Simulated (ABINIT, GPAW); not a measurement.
This is a calculation of BiAu for ABINIT 10.8.3 (patched build). Atoms were shifted at random by some hundredths of an Å from the given cell, which wasn't relaxed again for these runs. The cell comes from a database or a generator and needn't be the stable form of this composition.

Contents of run.abi:

```
# Pseudopotentials
pp_dirpath "./"
pseudos "Bi.GGA_PBE-JTH.xml, Au.GGA_PBE-JTH.xml"

# Structure
acell 3*1.0 Angstrom
rprim
     2.2231616056    -2.2009520000     0.0000000000
     2.2231616056     2.2009520000     0.0000000000
    -0.1656758554     0.0000000000     5.7035559620
ntypat 2
znucl 83 79
natom 2
typat 1 2
xred
    -0.0177990000     0.0037650000     0.5042610000
    -0.0098970000    -0.0086630000    -0.0073060000
chkprim 0
chksymtnons 0
tolsym 1.0e-6

# Plane-wave basis
ecut 598.650497 eV
pawecutdg 44.0
pawxcdev 0

# k points
kptopt 1
ngkpt 9 9 5
nshiftk 1
shiftk 0.0 0.0 0.0

# Exchange and correlation
ixc 11

# Bands and occupations
nband 17
occopt 3
tsmear 0.05 eV

# SCF cycle
nstep 100
tolvrs 1.0e-9

# Output
iomode 3
prtwf 0
prteig 0
prtebands 0
enunit 2
prtden 1
prtvha 1
prtvclmb 1
prtpot 1
```

Potentials or basis: JTH PAW PBE v2.0.

Launch:

```bash
$ abinit run.abi > log 2>&1
```

What does the same run look like in GPAW 26.7.0 (ASE script)? Potentials or basis there: GPAW PAW data sets (gpaw-data 1.2.1), cutoff 600 eV.

As run (cutoffs and basis follow the program's own potentials, and thresholds, step limits or extra output files can differ):

File run.py:

```python
from ase import Atoms
from ase.dft.bandgap import bandgap
from ase.io import write
from ase.units import GPa
from gpaw import GPAW, PW

atoms = Atoms(['Bi', 'Au'],
              cell=[[2.2231616056, -2.200952, 0.0],
                    [2.2231616056, 2.200952, 0.0],
                    [-0.1656758554, 0.0, 5.703555962]],
              scaled_positions=[[-0.017799, 0.003765, 0.504261],
                                [-0.009897, -0.008663, -0.007306]],
              pbc=True)

calc = GPAW(mode=PW(600),
            xc='PBE',
            kpts={'size': (9, 9, 5), 'gamma': True},
            occupations={'name': 'fermi-dirac', 'width': 0.05},
            nbands=24,
            convergence={'density': 1e-05, 'energy': 1e-05},
            maxiter=150,
            txt='gpaw.txt')
atoms.calc = calc
energy = atoms.get_potential_energy()
forces = atoms.get_forces()
stress = atoms.get_stress()
calc.write('gs.gpw')
write('result.traj', atoms)
print(f'Energy: {energy:.6f} eV')
print('Forces (eV/A):')
print(forces.round(4))
print('Stress (GPa):', (stress / GPa).round(3))
print('Fermi level:', round(calc.get_fermi_level(), 4), 'eV')
print(f'Gap: {bandgap(calc)[0]:.4f} eV, direct: {bandgap(calc, direct=True)[0]:.4f} eV')
```

Potentials or basis: GPAW PAW data sets (gpaw-data 1.2.1), pw.

Command:

```console
$ OMP_NUM_THREADS=1 python run.py
```

Both were run:

|  | ABINIT | GPAW |
| --- | --- | --- |
| Pressure | 0.3 GPa | 0.4 GPa |
| Largest force | 0.334 eV/Å | 0.342 eV/Å |

Pressure is positive in compression.

Wall-clock times with 2 atoms in the input: PBE single point in GPAW, 2.1 min on one thread of Arm Neoverse V2. The hosts were shared with other jobs, which can slow a run.
